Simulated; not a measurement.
# Varying the input for Co

All trials start from this input:

```yaml
crystal:
  lattice:
    - [2.4719999032, 0.0, 0.0]
    - [-1.2359999516, 2.1408147143, 0.0]
    - [0.0, 0.0, 4.02114408]
  atoms:
    - { symbol: Co, position: [0.33333333, 0.66666667, 0.25], spin: 3.0 }
    - { symbol: Co, position: [0.66666667, 0.33333333, 0.75], spin: 3.0 }
basis:
  ecutwfc: 420
kpoints:
  mp_grid: { grid: [6, 6, 4] }
hamiltonian:
  xc: pbe
scf:
  occupations: { method: gaussian, width: 0.1 }
  lower_state_search: "off"
output:
  forces: true
  stress: true
  eigenvalues: true
  populations: true
magnetization:
  spin_polarized: true
```

Command:

```bash
dft run input.yaml --threads 1 --pin off --max-ram 1331MiB --backend cpu --events-out ev --progress --plain --runs-dir out
```

The run converges in 10 SCF iterations on 21 irreducible k-points: pressure 4.20 GPa, no gap, cell moment 3.19 μB.

Settings here are deliberately varied, not converged. Each trial's input is given as a difference from the reference's; energies are extrapolated to zero smearing where there is one, and pressure is positive in compression. Charged cells sit in a uniform background, and their pressures hang on that convention.

Question: Trial 1:

```diff
 crystal:
   atoms:
-    - { symbol: Co, position: [0.33333333, 0.66666667, 0.25], spin: 3.0 }
-    - { symbol: Co, position: [0.66666667, 0.33333333, 0.75], spin: 3.0 }
+    - { symbol: Co, position: [0.3333333333, 0.6666666667, 0.25], spin: 1.83 }
+    - { symbol: Co, position: [0.6666666667, 0.3333333333, 0.75], spin: 1.83 }
 scf:
-  occupations: { method: gaussian, width: 0.1 }
+  occupations: { method: gaussian, width: "0.005 Ry" }
+  n_extra_bands: 12
```

What happens?

Answer: The run converges in 17 SCF iterations on 21 irreducible k-points: energy 0.12 meV per atom below the reference, pressure 4.11 GPa, no gap, cell moment 3.18 μB.

Question: Trial 2:

```diff
 crystal:
   atoms:
-    - { symbol: Co, position: [0.33333333, 0.66666667, 0.25], spin: 3.0 }
-    - { symbol: Co, position: [0.66666667, 0.33333333, 0.75], spin: 3.0 }
+    - { symbol: Co, position: [0.3333333333, 0.6666666667, 0.25], spin: 1.83 }
+    - { symbol: Co, position: [0.6666666667, 0.3333333333, 0.75], spin: 1.83 }
 basis:
-  ecutwfc: 420
+  ecutwfc: "21 Ha"
 kpoints:
-  mp_grid: { grid: [6, 6, 4] }
+  mp_grid: { grid: [3, 3, 1] }
 hamiltonian:
-  xc: pbe
+  xc: lda
 scf:
-  occupations: { method: gaussian, width: 0.1 }
+  occupations: { method: fermi_dirac, width: "300 K" }
+  max_iter: 80
+efield:
+  axis: 4
+  amplitude: 0.1
```

What does the program give?

Answer: The program refuses the input:

```text
Error: invalid value for `efield.axis`: must be in [1, 3]; got 4
```

Next try, with these keys changed back:

```diff
-efield:
-  axis: 4
-  amplitude: 0.1
```

The run converges in 16 SCF iterations on 3 irreducible k-points: pressure -13.67 GPa, no gap, cell moment 3.78 μB.

Question: Trial 3:

```diff
 crystal:
   atoms:
-    - { symbol: Co, position: [0.33333333, 0.66666667, 0.25], spin: 3.0 }
-    - { symbol: Co, position: [0.66666667, 0.33333333, 0.75], spin: 3.0 }
+    - { symbol: Co, position: [0.3333333333, 0.6666666667, 0.25], spin: 1.83 }
+    - { symbol: Co, position: [0.6666666667, 0.3333333333, 0.75], spin: 1.83 }
 kpoints:
-  mp_grid: { grid: [6, 6, 4] }
+  mp_grid: { grid: [1, 5, 1], shift: [0.5, 0.5, 0.5] }
 hamiltonian:
+  dispersion: d3bjatm
+accuracy: medium
```

What does the program give?

Answer: The run converges in 14 SCF iterations on 3 irreducible k-points: pressure 3.68 GPa, largest force 0.972 eV/Å, gap on the sampled k-points 1.16 eV (the reference is a metal, so it comes from the sampling or the changed settings), cell moment 2.00 μB. It warns that the mesh lowers the symmetry.

Question: Trial 4:

```diff
 crystal:
   atoms:
-    - { symbol: Co, position: [0.33333333, 0.66666667, 0.25], spin: 3.0 }
-    - { symbol: Co, position: [0.66666667, 0.33333333, 0.75], spin: 3.0 }
+    - { symbol: Co, position: [0.3333333333, 0.6666666667, 0.25], spin: 1.83 }
+    - { symbol: Co, position: [0.6666666667, 0.3333333333, 0.75], spin: 1.83 }
 basis:
-  ecutwfc: 420
+  ecutrho_ratio: 6
 kpoints:
-  mp_grid: { grid: [6, 6, 4] }
+  mp_grid: { kspacing: 0.52 }
 hamiltonian:
-  xc: pbe
+  xc: pw92
 scf:
-  occupations: { method: gaussian, width: 0.1 }
+  occupations: { method: tetrahedron_uncorrected }
```

What does the program give?

Answer: The run converges in 14 SCF iterations on 21 irreducible k-points: pressure -14.77 GPa, no gap, cell moment 2.92 μB. It warns that the printed bands weren't solved further after the SCF.

Question: Trial 5:

```diff
 crystal:
   atoms:
-    - { symbol: Co, position: [0.33333333, 0.66666667, 0.25], spin: 3.0 }
-    - { symbol: Co, position: [0.66666667, 0.33333333, 0.75], spin: 3.0 }
+    - { symbol: Co, position: [0.333333, 0.666667, 0.25] }
+    - { symbol: Co, position: [0.666667, 0.333333] }
 kpoints:
-  mp_grid: { grid: [6, 6, 4] }
+  mp_grid: { grid: [2, 4, 1] }
 scf:
-  lower_state_search: "off"
+  max_iter: 66
 output:
-  populations: true
-magnetization:
-  spin_polarized: true
```

What does the program give?

Answer: The program refuses the input:

```text
Error: YAML parse error: error: line 8 column 21: invalid length 2, expected an array of length 3
```

Next try, with these keys changed back:

```diff
 crystal:
   atoms:
-    - { symbol: Co, position: [0.333333, 0.666667, 0.25] }
-    - { symbol: Co, position: [0.666667, 0.333333] }
+    - { symbol: Co, position: [0.3333333333, 0.6666666667, 0.25], spin: 1.83 }
+    - { symbol: Co, position: [0.6666666667, 0.3333333333, 0.75], spin: 1.83 }
 scf:
+  lower_state_search: "off"
 output:
+  populations: true
+magnetization:
+  spin_polarized: true
```

The run converges in 14 SCF iterations on 5 irreducible k-points: energy 8.57 meV per atom below the reference, pressure -0.17 GPa, largest force 0.313 eV/Å, no gap, cell moment 2.99 μB. It warns that the mesh lowers the symmetry.

Question: Trial 6:

```diff
 crystal:
   lattice:
-    - [2.4719999032, 0.0, 0.0]
-    - [-1.2359999516, 2.1408147143, 0.0]
-    - [0.0, 0.0, 4.02114408]
+    - [2.4120539687, 0.0, 0.0]
+    - [-1.2060269844, 2.0889000122, 0.0]
+    - [0.0, 0.0, 3.9236314389]
   atoms:
-    - { symbol: Co, position: [0.33333333, 0.66666667, 0.25], spin: 3.0 }
-    - { symbol: Co, position: [0.66666667, 0.33333333, 0.75], spin: 3.0 }
+    - { symbol: Co, position: [0.3333333333, 0.6666666667, 0.25] }
+    - { symbol: Co, position: [0.6666666667, 0.3333333333, 0.75] }
+total_charge: -0.1
 basis:
-  ecutwfc: 420
+  ecutwfc: -300
+  ecutrho_ratio: 8
 kpoints:
-  mp_grid: { grid: [6, 6, 4] }
+  mp_grid: { grid: [3, 3, 1], shift: [0.5, 0.5, 0.5] }
+  band_path: { path: [VBM, CBM], npoints: 5 }
 scf:
-  occupations: { method: gaussian, width: 0.1 }
-  lower_state_search: "off"
+  occupations: { method: methfessel_paxton }
+  max_iter: 80
+  convergence: { dr2_threshold: "1e-8 eV" }
 output:
-  populations: true
+  efg: {}
+accuracy: normal
```

What happens?

Answer: The program refuses the input:

```text
Error: YAML parse error: error: line 27 column 1: unknown variant `normal`, expected one of low, medium, high
```

Next try, with these keys changed back:

```diff
-accuracy: normal
```

The program refuses the input:

```text
Error: invalid value for `basis.ecutwfc`: must be finite and > 0; got -300 eV
```

Question: Trial 7 (volume scaled):

```diff
 crystal:
   lattice:
-    - [2.4719999032, 0.0, 0.0]
-    - [-1.2359999516, 2.1408147143, 0.0]
-    - [0.0, 0.0, 4.02114408]
+    - [2.5125316956, 0.0, 0.0]
+    - [-1.2562658478, 2.1759162762, 0.0]
+    - [0.0, 0.0, 4.0870761931]
   atoms:
-    - { symbol: Co, position: [0.33333333, 0.66666667, 0.25], spin: 3.0 }
-    - { symbol: Co, position: [0.66666667, 0.33333333, 0.75], spin: 3.0 }
+    - { symbol: Co, position: [0.3333333333, 0.6666666667, 0.25], spin: 1.83 }
+    - { symbol: Co, position: [0.6666666667, 0.3333333333, 0.75], spin: 1.83 }
 scf:
+  max_iter: 40
```

What happens?

Answer: The run converges in 15 SCF iterations on 21 irreducible k-points: energy 3.42 meV per atom above the reference, pressure -5.56 GPa, no gap, cell moment 3.32 μB.

Question: Trial 8:

```diff
 crystal:
   atoms:
-    - { symbol: Co, position: [0.33333333, 0.66666667, 0.25], spin: 3.0 }
-    - { symbol: Co, position: [0.66666667, 0.33333333, 0.75], spin: 3.0 }
+    - { symbol: Co, position: [0.3333333333, 0.6666666667, 0.25], spin: 1.83 }
+    - { symbol: Co, position: [0.6666666667, 0.3333333333, 0.75], spin: 1.83 }
-basis:
-  ecutwfc: 420
+basis: {}
```

What happens?

Answer: The run converges in 14 SCF iterations on 21 irreducible k-points: the reference's energy to 0.01 meV per atom, pressure 4.20 GPa, no gap, cell moment 3.19 μB.

Question: Trial 9:

```diff
 crystal:
   atoms:
-    - { symbol: Co, position: [0.33333333, 0.66666667, 0.25], spin: 3.0 }
-    - { symbol: Co, position: [0.66666667, 0.33333333, 0.75], spin: 3.0 }
+    - { symbol: Co, position: [0.3333333333, 0.6666666667, 0.25], spin: 1.83 }
+    - { symbol: Co, position: [0.6666666667, 0.3333333333, 0.75], spin: 1.83 }
 scf:
+  convergence: { dr2_threshold: "1e-4 eV" }
+  max_iter: 76
+accuracy: best
```

What does the program give?

Answer: The program refuses the input:

```text
Error: YAML parse error: error: line 27 column 1: unknown variant `best`, expected one of low, medium, high
```

Next try, with these keys changed back:

```diff
-accuracy: best
```

The run converges in 14 SCF iterations on 21 irreducible k-points: the reference's energy to 0.01 meV per atom, pressure 4.20 GPa, no gap, cell moment 3.19 μB. It warns that the SCF threshold is loose for the forces; that the SCF threshold is loose for the stress.

Question: Trial 10:

```diff
 crystal:
   atoms:
-    - { symbol: Co, position: [0.33333333, 0.66666667, 0.25], spin: 3.0 }
-    - { symbol: Co, position: [0.66666667, 0.33333333, 0.75], spin: 3.0 }
+    - { symbol: Co, position: [0.3333333333, 0.6666666667, 0.25], spin: 1.83 }
+    - { symbol: Co, position: [0.6666666667, 0.3333333333, 0.75], spin: 1.83 }
 basis:
-  ecutwfc: 420
+  ecutwfc: "10 Ha"
 scf:
+  n_extra_bands: 0
+  mixing: { algorithm: msr1, beta: 0.48, ndim: 1, globalisation: backtrack }
+  initial_density: { chi_scale: 0, normalization: atom }
+  max_iter: 77
```

What does the program give?

Answer: The program refuses the input:

```text
Error: inconsistent input (scf.mixing.globalisation, scf.mixing.algorithm): a globalisation arm cannot compose with algorithm: msr1 — msr1 already controls and certifies its own steps through its trust region, and a second step-length controller rescaling those steps invalidates its predictive record …
```

Next try, with these keys changed back:

```diff
 scf:
-  mixing: { algorithm: msr1, beta: 0.48, ndim: 1, globalisation: backtrack }
-  initial_density: { chi_scale: 0, normalization: atom }
```

The program refuses the input:

```text
Error: inconsistent input (scf.n_extra_bands): n_bands = 17 cannot host the net starting moment |Σ_I m_I| = 3.6600 μB: with N_el = 34 the majority spin channel must hold (N_el + |M|)/2 = 18.8300 electrons at no more than one per band — at least 19 bands (17 bands cap the reachable moment at 2·n_bands − N_el = 0.0000 μB) …
```

Next try, with these keys changed back:

```diff
 scf:
-  n_extra_bands: 0
```

The run converges in 15 SCF iterations on 21 irreducible k-points: energy 1.90 eV per atom above the reference, pressure 19.36 GPa, no gap, cell moment 3.09 μB. It warns that the cutoff lies under the recommended one, 420 eV for these potentials.